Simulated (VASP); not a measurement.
Crystal: TiClO.

```
CELL_PARAMETERS angstrom
3.38000 0.00000 0.00000
0.00000 3.79000 0.00000
0.00000 0.00000 8.03000
ATOMIC_POSITIONS crystal
Ti 0.50000 0.00000 0.87800
Ti 0.00000 0.50000 0.12200
Cl 0.00000 0.00000 0.68000
Cl 0.50000 0.50000 0.32000
O 0.00000 0.00000 0.06500
O 0.50000 0.50000 0.93500
```

- Program: VASP 6.6.1
- Task: relaxation of cell and atoms
- Functional: PBE
- Potentials or basis: VASP PAW PBE potentials, release 64 (Ti_sv, Cl, O)
- Cutoff: 600 eV
- k mesh: 6 × 5 × 3
- Occupations: fermi-dirac, width 0.05 eV
- Spin: no spin polarisation
- Hubbard terms: Ti d U = 6 eV

At the start: pressure 9.8 GPa; volume 17.14 Å³/atom.

Task: Where does the relaxation end?

Result: Over 32 steps the energy falls by 98.5 meV/atom and the volume is 18.85 Å³/atom (+9.9 %); space group Pmmn (No. 59, to 0.05 Å).

Step by step:
| step | energy change (eV) | largest force (eV/Å) | pressure (GPa) | volume (Å³) |
| --- | --- | --- | --- | --- |
| 1 | 0.0000 | 2.0129 | 9.82 | 102.87 |
| 2 | -0.1805 | 1.0368 | -7.47 | 119.25 |
| 3 | -0.4209 | 0.3248 | -1.39 | 111.66 |
| 4 | -0.4210 | 0.3237 | -1.21 | 111.48 |
| 5 | -0.5038 | 0.1155 | -0.90 | 110.41 |
| 6 | -0.5498 | 0.1725 | -0.26 | 109.06 |
| 7 | -0.5510 | 0.2330 | -0.11 | 108.79 |
| 8 | -0.5741 | 0.1939 | 0.19 | 108.16 |
| 9 | -0.5755 | 0.2146 | 0.30 | 107.95 |
| 10 | -0.5770 | 0.2719 | -0.16 | 108.45 |
| 11 | -0.5788 | 0.0666 | 0.02 | 108.24 |
| 12 | -0.5799 | 0.0616 | 0.10 | 108.34 |
| 13 | -0.5805 | 0.0591 | 0.17 | 108.51 |
| 14 | -0.5812 | 0.0694 | 0.10 | 108.73 |
| 15 | -0.5823 | 0.0985 | -0.13 | 109.38 |
| 16 | -0.5834 | 0.0809 | -0.03 | 109.46 |
| 17 | -0.5845 | 0.1450 | 0.35 | 109.71 |
| 18 | -0.5846 | 0.1079 | 0.24 | 109.66 |
| 19 | -0.5854 | 0.0919 | 0.21 | 109.90 |
| 20 | -0.5870 | 0.0420 | 0.10 | 110.64 |
| 21 | -0.5861 | 0.1250 | -0.15 | 112.13 |
| 22 | -0.5873 | 0.0625 | -0.03 | 111.17 |
| 23 | -0.5883 | 0.0634 | -0.01 | 111.48 |
| 24 | -0.5899 | 0.0653 | -0.03 | 112.39 |
| 25 | -0.5899 | 0.0654 | -0.03 | 112.52 |
| 26 | -0.5904 | 0.0500 | 0.03 | 112.60 |
| 27 | -0.5905 | 0.0684 | 0.07 | 112.69 |
| 28 | -0.5909 | 0.0402 | 0.03 | 112.88 |
| 29 | -0.5909 | 0.0184 | 0.00 | 113.03 |
| 30 | -0.5911 | 0.0138 | -0.01 | 113.09 |
| 31 | -0.5911 | 0.0113 | -0.02 | 113.12 |
| 32 | -0.5911 | 0.0064 | 0.01 | 113.09 |

Final structure:
```xyz
6
Lattice="3.1860 0.0000 0.0000 0.0000 3.9194 0.0000 0.0000 0.0000 9.0564" Properties=species:S:1:pos:R:3 pbc="T T T"
Ti    1.5930    0.0000    8.0263
Ti    0.0000    1.9597    1.0301
Cl    0.0000    0.0000    6.2028
Cl    1.5930    1.9597    2.8536
O     0.0000    0.0000    0.5367
O     1.5930    1.9597    8.5197
```

Caveat: this functional lacks dispersion, which binds the layers, so the pressure and a relaxed spacing across them are unreliable; U without spin polarisation on a metal has little footing.

The PBE+U cell relaxation behind this (6 atoms in its input) took 19 min on one MPI rank of Intel Xeon Platinum 8375C (Ice Lake). The command was `mpirun -np 1 vasp_std > vasp.out`. The host was shared, so the time is rough.
